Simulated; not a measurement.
Runs of the program on LuAs. The structure is cubic, space group Fm-3m (No. 225). Conventional cell: a = 5.676 Å, b = 5.676 Å, c = 5.676 Å, α = 90.00°, β = 90.00°, γ = 90.00°. Lu (site symmetry m-3m) has 6 As at 2.84 Å as nearest neighbours. As (site symmetry m-3m) is surrounded by 6 Lu at 2.84 Å. The cell is a database's computed one.

```csv
task,level,cell,k mesh,q mesh,points for each segment of the path,atoms under strain,gap on the mesh (eV),pressure (GPa),relaxed volume (Å³/atom)
relaxation of cell and atoms,BLYP+D3(BJ),relaxed,8 × 8 × 8,-,-,-,-,0.0,22.15
relaxation of cell and atoms,revPBE+D4,relaxed,8 × 8 × 8,-,-,-,none,0.0,22.51
phonons,LDA,as given,6 × 6 × 6,2 × 2 × 2,8,-,none,-,-
relaxation of cell and atoms,BLYP+D4,relaxed,8 × 8 × 8,-,-,-,-,0.0,22.91
band structure,LDA,as given,8 × 8 × 8,-,14,-,none,-5.5,-
relaxation of cell and atoms,revPBE+D3(BJ),relaxed,8 × 8 × 8,-,-,-,-,0.0,(b)
elastic constants,LDA,as given,6 × 6 × 6,-,-,relaxed,none,(a),-
relaxation of cell and atoms,RPBE+D4,relaxed,8 × 8 × 8,-,-,-,-,0.0,22.51
```

Alike in all rows: potentials or basis built-in PAW; no spin polarisation; cutoff (eV) 420; smearing fermi-dirac 0.05 eV.

Estimate the missing entries.

(a) -5.4; (b) 21.98.

Caveats: the PAW data sets come from PBE, with cores solved anew for the run's functional, which leaves a small shift of forces and pressure; the plane-wave basis is chosen anew once the cell has moved, so the energies of steps on either side of that aren't comparable (some runs); pairwise dispersion overbinds metals, which lowers pressure and volume (some runs); spin-orbit coupling is left out, which moves the levels of the heavy elements (some runs); the cell is more than 3 GPa from zero pressure, which shifts response properties (some runs); elastic constants of metals need much finer meshes, so these are rough (some runs).

A k mesh can miss the band edges, and the runs leave out spin-orbit coupling on As, Lu.

A gap of «none» marks a metal or a gap under the smearing width.

Runs at the PBE level aren't shown here.

Run times: 8 timed runs behind this took 4.3 to 30 s of wall time each (median 5.8 s), on 2 threads of Arm Neoverse V1. For example: LDA band structure (2 atoms), 4.3 s; BLYP+D4 cell relaxation (2 atoms), 4.7 s; revPBE+D4 cell relaxation (2 atoms), 5.6 s; revPBE+D3(BJ) cell relaxation (2 atoms), 5.9 s; LDA elastic-constant run (2 atoms), 7.7 s; LDA phonon run, 30 s. Launch command: `dft run input.yaml --threads 2 --pin off --max-ram 5632MiB --backend cpu --events-out ev --progress --plain --runs-dir out`. This isn't a like-for-like benchmark. The hosts were shared with other jobs. The program was a development build.
